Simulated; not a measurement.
## A series in volume ratio on LaSiIr

Plane-wave density functional theory, PAW datasets, Gaussian smearing 0.05 eV: equation of state, the given cell scaled in volume with shape and atoms relaxed at each volume. The results are calculated, by an electronic-structure code.

The cell before it is scaled or strained (space group P2_13, No. 198):
```
CELL_PARAMETERS angstrom
6.41390 0.00000 0.00000
0.00000 6.41390 0.00000
0.00000 0.00000 6.41390
ATOMIC_POSITIONS crystal
La 0.13920 0.13920 0.13920
La 0.36080 0.86080 0.63920
La 0.63920 0.36080 0.86080
La 0.86080 0.63920 0.36080
Si 0.84330 0.84330 0.84330
Si 0.65670 0.15670 0.34330
Si 0.34330 0.65670 0.15670
Si 0.15670 0.34330 0.65670
Ir 0.42410 0.42410 0.42410
Ir 0.07590 0.57590 0.92410
Ir 0.92410 0.07590 0.57590
Ir 0.57590 0.92410 0.07590
```

Settings of every row: paw set soft_2; functional r2SCAN; spin treatment none; moment partition spheres; spin axis none; wave cutoff 500 eV; k mesh 4x4x4; symmetry use detected.

Atom hubbard u: 0 on all atoms.

Limits: the SCF threshold is loose for a stress in some rows; no spin-orbit coupling, which can matter with elements this heavy.

```csv
row,volume ratio,V (Å³/atom),pressure (GPa),energy above given cell (meV per atom)
1,0.96,21.108,5.171,13.52
2,0.98,21.548,2.412,3.17
3,1,21.988,?,?
4,1.02,22.427,-2.212,3.15
5,1.04,22.867,-4.108,11.87
6,1.07,23.527,-6.447,33.78
```

Question: what pressure should row 3 give?

Worked fit of pressure. Take u = (V_r/V)^(2/3) − 1 with V_r = 22.427 Å³ an atom, which is twice the finite (Eulerian) strain; such expansions in the strain, on which the Birch-Murnaghan equation of state is built, carry the rest volume and the bulk modulus. The shown rows have u = 0.04124, 0.02701, 0, -0.01287, -0.03142. Least squares give pressure = −2.2118 + 154.141 × u + 608.96 × u² GPa; a straight line predicts inner rows, each left out in turn, worse (root mean square 0.36 against 0.02 GPa). The rows lie off it by -0.010, 0.016, 0.000, -0.013, 0.007 (root mean square 0.011 GPa). The pressure vanishes at u = 0.0136, or V = 21.98 Å³ an atom, and there the bulk modulus with shape and atoms relaxed is B = −V dP/dV = (2/3)(1 + u) dP/du = 115 GPa. The withheld row has u = 0.01327, so the fit gives −2.2118 + 154.141 × (0.01327) + 608.96 × (0.01327)² = -0.059 GPa.

The calculation gave 0.008 GPa. The fit lies 0.067 GPa (840 % of the value, 0.58 % of the column's range) below it; its largest miss of a shown row is 0.016 GPa.

The other values of row 3: energy above given cell 0 meV per atom.

Wall-clock times with 12 atoms in the input, where recorded: r2SCAN relaxation (5 runs), 44 to 62 s each; r2SCAN single point, 83 s. They ran on 4 threads of Intel Xeon Platinum 8259CL (Skylake/Cascade Lake). Launch command: `dft run input.yaml --threads 4 --pin off --max-ram 8192MiB --backend cpu --events-out ev --progress --plain --runs-dir out`. This isn't a like-for-like benchmark. The hosts were shared, and the program was a development build.
